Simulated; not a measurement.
The system is TiNi.

```
Ni Ti
1.0
     2.98807    0.00000    0.00000
     0.00000    2.98807    0.00000
     0.00000    0.00000    2.98807
Ni Ti
1 1
Direct
  0.00000 0.00000 0.00000
  0.50000 0.50000 0.50000
```

The cell comes from a database or a generator and needn't be the stable form of this composition.

```yaml
Program: an electronic-structure code
Task: single point
Functional: PBE
Potentials_or_basis: built-in PAW
Cutoff: "420 eV (not typed: the program's choice for these potentials)"
k_mesh: 9 × 9 × 9
Occupations: fermi-dirac, width 0.05 eV
Spin: collinear spin, ferromagnetic start
Starting_moments: "[1.0, 1.0] μB"
```

On this cell: pressure 3.8 GPa; largest force zero by symmetry; net moment 0.00 μB per cell; band gap on the k mesh none (metal or under the smearing width).

The same run follows on a disturbed copy (atoms moved at random, drawn with an rms of 0.05 Å):

```
CELL_PARAMETERS angstrom
2.98807 0.00000 0.00000
0.00000 2.98807 0.00000
0.00000 0.00000 2.98807
ATOMIC_POSITIONS crystal
Ni 0.98114 0.00126 0.98664
Ti 0.50187 0.49515 0.50955
```

Question: What changes?

Answer: The energy (extrapolated to zero smearing) moves by +9.8 meV/atom; pressure 4.3 GPa; largest force 0.414 eV/Å; net moment 0.00 μB per cell; band gap on the k mesh none (metal or under the smearing width).

Forces on the atoms (eV/Å):
```
Ni   0.273 -0.081  0.301
Ti  -0.273  0.081 -0.301
```

Stress tensor (GPa, compression positive):
```
 4.21 -0.03  0.12
-0.03  4.37 -0.03
 0.12 -0.03  4.17
```

Caveats: the starting moments weren't kept.

Of two timed runs behind this (PBE single point; inputs of 2 atoms), the shorter needed 3.4 s of wall time and the longer 47 s, on one thread of Intel Xeon at 2.3 GHz. Launch command: `dft run input.yaml --threads 1 --pin off --max-ram 3584MiB --backend cpu --events-out ev --progress --plain --runs-dir out`. The hosts were shared with other jobs. The program was a development build.
